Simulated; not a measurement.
# HfTe2 (P-3m1): further runs

One crystal, HfTe2, is run at these levels: rPW86-PBE+rVV10; tasks: single point, equation of state.

Program: an electronic-structure code. These are calculated values, not measurements. Logs are shortened: lines on timing, memory, paths and dates and some standing lists are left out, and cuts for length are marked.

**1. Starting point**

Symmetry: P-3m1, No. 164, trigonal system. Conventional cell: a = 3.992 Å, b = 3.992 Å, c = 7.032 Å, α = 90.00°, β = 90.00°, γ = 120.00°. Hf (site symmetry -3m) is surrounded by 6 Te at 2.89 Å. Te (site symmetry 3m) is surrounded by 3 Hf at 2.89 Å.

The cell is a database's computed one.

**2. Single point, rPW86-PBE+rVV10, 30.42 Å³/atom (volume scaled by 0.94)**

Contents of input.yaml:

```yaml
crystal:
  lattice:
    - [3.9108997296, 0.0, 0.0]
    - [-1.9554498649, 3.3869385175, 0.0]
    - [0.0, 0.0, 6.8888048222]
  atoms:
    - { symbol: Hf, position: [0.0, 0.0, 0.0] }
    - { symbol: Te, position: [0.6666666667, 0.3333333333, 0.75269935] }
    - { symbol: Te, position: [0.3333333333, 0.6666666667, 0.24730065] }
hamiltonian:
  xc: { exchange: rpw86, correlation: pbe }
  pseudopotentials: { kind: paw }
  dispersion: rvv10
kpoints:
  mp_grid: { grid: [8, 8, 4] }
scf:
  occupations: { method: fermi_dirac, width: 0.05 }
output:
  forces: true
  stress: true
  eigenvalues: true
```

Potentials or basis: built-in PAW.

Command:

```sh
$ dft run input.yaml --threads 2 --pin off --max-ram 5120MiB --backend cpu --events-out ev --progress --plain --runs-dir out
```

The program printed:

```text
Warning: RAYON_NUM_THREADS=2 ignored (pool sized by the plan → 2); use --threads N
Engine: dft, aarch64-unknown-linux-gnu
Pseudopotentials: kind: paw
Pseudopotential: Hf, paw, valence charge 26, recommended cutoff 420 eV (normal), Hf.paw
Pseudopotential: Te, paw, valence charge 16, recommended cutoff 420 eV (normal), Te.paw
Functional definition: unnamed
  exchange = rpw86_x
  correlation = pbe_c + rvv10(6.3, 0.0093)
Crystal: 3 atoms, lattice volume = 91.249 Å³
Basis set: ecut = 420 eV, 1823 PW (Γ), exchange–correlation on 60×60×108 points (8 copies of the dense FFT grid, shifted against one another)
Bands: 35, of which v1, the nominal top of the filled ones, is band 29 counted from 1 (28 counted from 0)
Symmetry: 12 space group operations
Space group: P-3m1 (ITA 164), of the structure as read, at distance tolerance 4.5e-5 Å
k-points: 35 of 256
Non-local potential: Hf, projectors of the file, l = 0: 3, l = 1: 2, l = 2: 2, l = 3: 3
Non-local potential: Te, projectors of the file, l = 0: 2, l = 1: 2, l = 2: 2, l = 3: 2
PAW form: soft (Blöchl's): semilocal exchange-correlation on the pseudo side does not see the compensation charge
rVV10 density: all electrons in the spheres
PAW frozen core: Hf, regenerated for the run's functional, and the local potential with it (the file was generated under x = pbe(κ = 0.804, μ = 0.2195149727645171), c = pbe(β = 0.06672455060314922))
PAW frozen core: Te, regenerated for the run's functional, and the local potential with it (the file was generated under x = pbe(κ = 0.804, μ = 0.2195149727645171), c = pbe(β = 0.06672455060314922))
PAW one-centre angular grid: Hf, 590 points (default); XC on 96 Gauss nodes
PAW one-centre angular grid: Te, 590 points (default); XC on 96 Gauss nodes
Initial density: superposition of atomic densities (neutral atoms: chi_scale 0, normalization atom), corrected by the library's trained network
Initial wavefunctions: pseudopotential atomic-orbital guess
Functional: x = rpw86, c = pbe(β = 0.06672455060314922) + rvv10(b = 6.3, C = 0.0093)
SCF iter   1: F=—  HF=-29840.852924 eV  |F-HF|=—  |Δ(HF+E_count)|=         —  Δρ=4.82e-3  dr2=5.00e-2  ethr=1.77e-3  ⟨swp⟩=6.2  Hψ=4802  notcnv=0
preconditioner: auto → LDOS  [insulator: Δε(μ)=0.144 eV  Ē_g=11.344 eV  σ=0.050 eV  W_gap=0.54  n_scr=22 (ndim 8)  ℏωp=21.3 eV  f_vac=0.093  D(μ)=0.76/eV (n_scr^D=2)  ε∞_Penn≈4.5  β→1.0]
SCF iter   2: F=—  HF=-29840.867760 eV  |F-HF|=—  |Δ(HF+E_count)|=   1.48e-2  Δρ=5.70e-3  dr2=1.10e-1  ethr=8.63e-5  ⟨swp⟩=3.0  Hψ=2816  notcnv=0  defer=33
SCF iter   3: F=—  HF=-29840.840320 eV  |F-HF|=—  |Δ(HF+E_count)|=   2.74e-2  Δρ=8.96e-4  dr2=1.60e-3  ethr=8.63e-5  ⟨swp⟩=2.9  Hψ=2447  notcnv=0  defer=33
SCF iter   4: F=—  HF=-29840.839679 eV  |F-HF|=—  |Δ(HF+E_count)|=   6.41e-4  Δρ=1.32e-4  dr2=1.84e-5  ethr=2.76e-6  ⟨swp⟩=2.0  Hψ=2168  notcnv=0  defer=33
SCF iter   5: F=—  HF=-29840.839680 eV  |F-HF|=—  |Δ(HF+E_count)|=   1.18e-6  Δρ=3.80e-5  dr2=1.36e-6  ethr=3.18e-8  ⟨swp⟩=2.0  Hψ=2205  notcnv=0  defer=33
SCF iter   6: F=—  HF=-29840.839681 eV  |F-HF|=—  |Δ(HF+E_count)|=   9.76e-7  Δρ=1.98e-5  dr2=4.88e-7  ethr=1.72e-10  ⟨swp⟩=11.1  Hψ=5827  notcnv=0
SCF iter   7: F=-29840.839681 eV  HF=-29840.839681 eV  |F-HF|=2.90e-9  |Δ(HF+E_count)|=   8.29e-9  Δρ=4.67e-6  dr2=1.60e-8  ethr=1.72e-10  ⟨swp⟩=3.6  Hψ=5403  notcnv=0
SCF 1 converged in 7 iterations: F = -29840.839681 eV  dr2 = 1.60e-8
SCF converged after 7 iterations
Free energy (F): -29840.839681 eV
Harris-Foulkes:  -29840.839681 eV  (|F-HF|=2.90e-9)
Internal energy: -29840.833053 eV  (E = F + TS)
E sigma→0 (E₀):  -29840.836367 eV
Entropy (-TS):   -0.006628 eV (-2.209 meV/atom)
Fermi energy:    11.159468 eV
--- Per-component energies (eV) ---
  E_band       = -643.752370
  E_kinetic    = 785.432360
  E_local      = -10442.686098  (includes V_loc(G=0)·N_el)
  E_nonlocal   = -1882.792384
  E_hartree    = 5346.828373
  E_xc         = -536.573341
  E_vxc        = -471.101580  (∫ρ·V_xc dr)
  E_paw        = -16422.292684  (= ΣΔE_a)
  E_vpaw       = 673.738213  (= ΣTr[D̂ρ^β])
  E_aug_tail   = -0.000180  (compensation charges beyond the density's cutoff)
  E_ewald      = -6687.240858
  E_core_change = -1.508241  (= ΣΔE_core)
  E_smearing   = -0.006628  (= −TS)
  E_closure    = -0.000000  (closes the sum)
  Σ components = -29840.839681   (vs F -29840.839681, Δ=0.00e0)
--- Forces (eV/Å), atoms counted from 1 ---
  atom   1  Hf    -0.00000000    -0.00000000     0.00000000
  atom   2  Te    -0.00000000    -0.00000000    -1.24786155
  atom   3  Te     0.00000000     0.00000000     1.24786155
  max |Σ_I F_I| component: 1.16e-18 eV/Å
--- Stress (GPa, compression-positive) ---
        5.886464       0.000000      -0.000000
        0.000000       5.886464       0.000000
       -0.000000       0.000000       6.203552
  P = ⅓ Tr σ = 5.9922 GPa (59.922 kbar)
--- Band table (eV; the first three rows and the last of 35) ---
  k-point 0: bands = ["-51.3314", "-25.2119", "-25.2119", "-25.2070", "-25.2070", "-25.1884", "-25.1884", "-25.1869", "-25.1869", "-25.1798", "-25.1785", "-20.0819", "-20.0577", "-20.0577", "-1.3930", "-1.3673", "-1.3589", "-1.3501", "-1.3501", "-1.3453", "-1.3453", "-1.1959", "0.2944", "5.9560", "8.8666", "8.8666", "11.0424", "11.6257", "11.6257", "12.0137", "12.0545", "12.0545", "15.4391", "15.4391", "15.6978"]
  k-point 1: bands = ["-51.3314", "-25.2122", "-25.2122", "-25.2067", "-25.2067", "-25.1883", "-25.1883", "-25.1869", "-25.1869", "-25.1796", "-25.1787", "-20.0819", "-20.0577", "-20.0577", "-1.3950", "-1.3677", "-1.3589", "-1.3501", "-1.3501", "-1.3453", "-1.3453", "-1.1026", "0.1201", "6.4164", "8.8851", "8.8851", "9.8715", "11.5486", "11.5486", "12.0466", "12.0466", "12.4944", "15.6252", "15.6252", "15.8310"]
  k-point 2: bands = ["-51.3314", "-25.2125", "-25.2125", "-25.2065", "-25.2065", "-25.1882", "-25.1882", "-25.1870", "-25.1870", "-25.1792", "-25.1791", "-20.0819", "-20.0577", "-20.0577", "-1.3962", "-1.3680", "-1.3589", "-1.3501", "-1.3501", "-1.3453", "-1.3453", "-0.9823", "-0.0768", "7.1323", "8.7862", "8.9042", "8.9042", "11.4745", "11.4745", "12.0382", "12.0382", "12.6649", "15.8277", "15.8277", "15.9913"]
  k-point 34: bands = ["-51.3292", "-25.2119", "-25.2074", "-25.2057", "-25.2041", "-25.1890", "-25.1890", "-25.1875", "-25.1866", "-25.1756", "-25.1753", "-20.1333", "-20.1070", "-20.0496", "-1.3716", "-1.3701", "-1.3641", "-1.3541", "-1.3511", "-1.3494", "-1.3450", "0.4968", "0.6369", "6.5379", "7.1916", "7.6705", "8.3815", "9.0140", "9.2936", "12.3543", "13.1944", "13.2992", "15.0702", "16.0828", "16.6530"]
```

It took 4.3 s on 2 threads of Arm Neoverse V2, shared host; peak memory 0.46 GiB.

What came out:

- Free energy: -29840.8397 eV
- Pressure: 6.0 GPa
- Largest force: 1.248 eV/Å
- Band gap on the k mesh: none (metal or under the smearing width)

Caveat: the PAW data sets come from PBE, with cores solved anew for the run's functional, which leaves a small shift of forces and pressure; forces of over 1 eV/Å show positions far from the minimum, so gaps and moduli don't describe the material at rest.

**3. Single point, rPW86-PBE+rVV10, 31.06 Å³/atom (volume scaled by 0.96)**

Changes to input.yaml since step 2:

```diff
@@ -2,5 +2,5 @@
   lattice:
-    - [3.9108997296, 0.0, 0.0]
-    - [-1.9554498649, 3.3869385175, 0.0]
-    - [0.0, 0.0, 6.8888048222]
+    - [3.9384421845, 0.0, 0.0]
+    - [-1.9692210923, 3.4107909831, 0.0]
+    - [0.0, 0.0, 6.9373191306]
   atoms:
@@ -21 +21,5 @@
   eigenvalues: true
+  write_density: true
+  write_potential: true
+  elf: true
+  volumetric_format: npy
```

Potentials or basis: built-in PAW.

Command:

```sh
$ dft run input.yaml --threads 2 --pin off --max-ram 5120MiB --backend cpu --events-out ev --progress --plain --runs-dir out
```

Wall time 5 s (2 threads of Arm Neoverse V2, shared host); peak memory 0.47 GiB.

The run converged. Its results:

```yaml
Free_energy: -29840.9022 eV
Pressure: 4.3 GPa
Largest_force: 0.992 eV/Å
Band_gap_on_the_k_mesh: none (metal or under the smearing width)
```

Caveat: the PAW data sets come from PBE, with cores solved anew for the run's functional, which leaves a small shift of forces and pressure.

**4. Single point, rPW86-PBE+rVV10, 31.71 Å³/atom (volume scaled by 0.98)**

Changes to input.yaml since step 3:

```diff
@@ -2,5 +2,5 @@
   lattice:
-    - [3.9384421845, 0.0, 0.0]
-    - [-1.9692210923, 3.4107909831, 0.0]
-    - [0.0, 0.0, 6.9373191306]
+    - [3.965604713, 0.0, 0.0]
+    - [-1.9828023566, 3.4343144229, 0.0]
+    - [0.0, 0.0, 6.9851642227]
   atoms:
@@ -21,5 +21 @@
   eigenvalues: true
-  write_density: true
-  write_potential: true
-  elf: true
-  volumetric_format: npy
```

Command:

```sh
$ dft run input.yaml --threads 2 --pin off --max-ram 5120MiB --backend cpu --events-out ev --progress --plain --runs-dir out
```

It took 3.8 s on 2 threads of Arm Neoverse V2, shared host; peak memory 0.46 GiB.

The run converged. Its results:

| Quantity | Value |
| --- | --- |
| Free energy | -29840.9457 eV |
| Pressure | 2.9 GPa |
| Largest force | 0.754 eV/Å |
| Band gap on the k mesh | none (metal or under the smearing width) |

Caveat: the PAW data sets come from PBE, with cores solved anew for the run's functional, which leaves a small shift of forces and pressure.

**5. Single point, rPW86-PBE+rVV10, 32.36 Å³/atom**

Changes to input.yaml since step 4:

```diff
@@ -2,5 +2,5 @@
   lattice:
-    - [3.965604713, 0.0, 0.0]
-    - [-1.9828023566, 3.4343144229, 0.0]
-    - [0.0, 0.0, 6.9851642227]
+    - [3.9924001523, 0.0, 0.0]
+    - [-1.9962000762, 3.457519954, 0.0]
+    - [0.0, 0.0, 7.03236271]
   atoms:
@@ -21 +21,5 @@
   eigenvalues: true
+  write_density: true
+  write_potential: true
+  elf: true
+  volumetric_format: npy
```

Command:

```sh
$ dft run input.yaml --threads 2 --pin off --max-ram 5120MiB --backend cpu --events-out ev --progress --plain --runs-dir out
```

Wall time 5.7 s (2 threads of Arm Neoverse V2, shared host); peak memory 0.47 GiB.

Results (log left out):

* Free energy: -29840.9719 eV
* Pressure: 1.5 GPa
* Largest force: 0.533 eV/Å
* Band gap on the k mesh: none (metal or under the smearing width)

Caveat: the PAW data sets come from PBE, with cores solved anew for the run's functional, which leaves a small shift of forces and pressure.

**6. Single point, rPW86-PBE+rVV10, 33.00 Å³/atom (volume scaled by 1.02)**

Changes to input.yaml since step 5:

```diff
@@ -2,5 +2,5 @@
   lattice:
-    - [3.9924001523, 0.0, 0.0]
-    - [-1.9962000762, 3.457519954, 0.0]
-    - [0.0, 0.0, 7.03236271]
+    - [4.018840659, 0.0, 0.0]
+    - [-2.0094203295, 3.4804181045, 0.0]
+    - [0.0, 0.0, 7.0789360057]
   atoms:
@@ -21,5 +21 @@
   eigenvalues: true
-  write_density: true
-  write_potential: true
-  elf: true
-  volumetric_format: npy
```

Potentials or basis: built-in PAW.

Command:

```sh
$ dft run input.yaml --threads 2 --pin off --max-ram 5120MiB --backend cpu --events-out ev --progress --plain --runs-dir out
```

It took 4.4 s on 2 threads of Arm Neoverse V2, shared host; peak memory 0.48 GiB.

It converged, with:

| Property | Result |
| --- | --- |
| Free energy | -29840.9825 eV |
| Pressure | 0.3 GPa |
| Largest force | 0.326 eV/Å |
| Band gap on the k mesh | none (metal or under the smearing width) |

Caveat: the PAW data sets come from PBE, with cores solved anew for the run's functional, which leaves a small shift of forces and pressure.

**7. Single point, rPW86-PBE+rVV10, 33.65 Å³/atom (volume scaled by 1.04)**

Changes to input.yaml since step 6:

```diff
@@ -2,5 +2,5 @@
   lattice:
-    - [4.018840659, 0.0, 0.0]
-    - [-2.0094203295, 3.4804181045, 0.0]
-    - [0.0, 0.0, 7.0789360057]
+    - [4.0449377581, 0.0, 0.0]
+    - [-2.0224688791, 3.5030188553, 0.0]
+    - [0.0, 0.0, 7.1249044107]
   atoms:
@@ -21 +21,5 @@
   eigenvalues: true
+  write_density: true
+  write_potential: true
+  elf: true
+  volumetric_format: npy
```

Command:

```sh
$ dft run input.yaml --threads 2 --pin off --max-ram 5120MiB --backend cpu --events-out ev --progress --plain --runs-dir out
```

Wall time 5.4 s (2 threads of Arm Neoverse V2, shared host); peak memory 0.48 GiB.

It converged, with:

* Free energy: -29840.9789 eV
* Pressure: -0.8 GPa
* Largest force: 0.132 eV/Å
* Band gap on the k mesh: none (metal or under the smearing width)

Caveat: the PAW data sets come from PBE, with cores solved anew for the run's functional, which leaves a small shift of forces and pressure.

**8. Single point, rPW86-PBE+rVV10, 34.30 Å³/atom (volume scaled by 1.06)**

Changes to input.yaml since step 7:

```diff
@@ -2,5 +2,5 @@
   lattice:
-    - [4.0449377581, 0.0, 0.0]
-    - [-2.0224688791, 3.5030188553, 0.0]
-    - [0.0, 0.0, 7.1249044107]
+    - [4.0707023875, 0.0, 0.0]
+    - [-2.0353511938, 3.5253316789, 0.0]
+    - [0.0, 0.0, 7.170287191]
   atoms:
```

Command:

```sh
$ dft run input.yaml --threads 2 --pin off --max-ram 5120MiB --backend cpu --events-out ev --progress --plain --runs-dir out
```

Wall time 5.5 s (2 threads of Arm Neoverse V2, shared host); peak memory 0.48 GiB.

Results (log left out):

```
Free energy            : -29840.9625 eV
Pressure               : -1.8 GPa
Largest force          : 0.050 eV/Å
Band gap on the k mesh : none (metal or under the smearing width)
```

Caveat: the PAW data sets come from PBE, with cores solved anew for the run's functional, which leaves a small shift of forces and pressure.

**9. Equation of state, rPW86-PBE+rVV10**

Potentials or basis: built-in PAW.

No new run: the results of the series are fitted here.

Results:

- Equilibrium volume: 33.16 Å³/atom
- Bulk modulus at fixed shape and positions: 58 GPa
- Pressure derivative of the bulk modulus: 4.1

Energy against volume, from the lowest point:
```tsv
volume (Å³/atom)	energy (meV/atom)
30.416	47.59
31.063	26.76
31.711	12.27
32.358	3.53
33.005	0.00
33.652	1.19
34.299	6.64
```

Caveat: the potentials were made for another functional, which shifts forces and pressure; the cell was scaled at fixed shape and fractional positions, which overstates the stiffness of a crystal with free parameters, most of all of layers and chains.
